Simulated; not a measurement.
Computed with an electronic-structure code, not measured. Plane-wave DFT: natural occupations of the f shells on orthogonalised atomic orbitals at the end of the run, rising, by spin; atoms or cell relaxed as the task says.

```
cell
1.0
     0.0000    5.3583   -3.6742
     0.0000   -5.3583   -3.6742
    -5.3583    0.0000    3.6742
B C Gd
8 8 4
Direct
  0.0000 0.6371 0.1371
  0.5000 0.1371 0.1371
  0.5000 0.8629 0.8629
  0.0000 0.3629 0.8629
  0.1371 0.0000 0.6371
  0.6371 0.5000 0.6371
  0.3629 0.5000 0.3629
  0.8629 0.0000 0.3629
  0.0000 0.8383 0.3383
  0.5000 0.3383 0.3383
  0.5000 0.6617 0.6617
  0.0000 0.1617 0.6617
  0.3383 0.0000 0.8383
  0.8383 0.5000 0.8383
  0.1617 0.5000 0.1617
  0.6617 0.0000 0.1617
  0.5000 0.0000 0.5000
  0.0000 0.5000 0.5000
  0.0000 0.0000 0.0000
  0.5000 0.5000 0.0000
```

Starting moments (μB): Gd number 1 7.54, Gd number 2 7.54, Gd number 3 7.54, Gd number 4 7.54; others 0.

| quantity | value |
| --- | --- |
| cell charge | 0 e |
| spin | collinear |
| scf start | atoms |
| lower state search | off |
| functional | PBE |
| wave cutoff | 420 eV |
| k mesh | 4, 4, 4 |
| k shift | 0, 0, 0 mesh steps |
| gaussian smearing | 0.05 eV |
| task | single point |

Q: How are the f shells occupied at the end?

A: 

| shell atom | shell element | shell spin | shell occupation 1 (e) | shell occupation 2 (e) | shell occupation 3 (e) | shell occupation 4 (e) | shell occupation 5 (e) | shell occupation 6 (e) | shell occupation 7 (e) |
| --- | --- | --- | --- | --- | --- | --- | --- | --- | --- |
| 17 | Gd | up | 1 | 1 | 1 | 1 | 1 | 1 | 1 |
| 17 | Gd | down | 0.01 | 0.01 | 0.02 | 0.02 | 0.02 | 0.05 | 0.06 |
| 18 | Gd | up | 1 | 1 | 1 | 1 | 1 | 1 | 1 |
| 18 | Gd | down | 0.01 | 0.01 | 0.02 | 0.02 | 0.02 | 0.05 | 0.06 |
| 19 | Gd | up | 1 | 1 | 1 | 1 | 1 | 1 | 1 |
| 19 | Gd | down | 0.01 | 0.01 | 0.02 | 0.02 | 0.02 | 0.05 | 0.06 |
| 20 | Gd | up | 1 | 1 | 1 | 1 | 1 | 1 | 1 |
| 20 | Gd | down | 0.01 | 0.01 | 0.02 | 0.02 | 0.02 | 0.05 | 0.06 |

Caveats: Gd without a U keeps its half-filled shell, but its 4f levels lie too near the Fermi level; occupations loosely converged; open f or d shells may hold a state above the lowest.

Run time: the PBE single point behind this (20 atoms in its input) needed 12 s on 8 threads of Arm Neoverse V1, with a peak memory of 1.4 GiB. The command was `dft run input.yaml --threads 8 --pin off --max-ram 14336MiB --backend cpu --events-out ev --progress --plain --runs-dir out`. The host was shared, and the program was a development build.
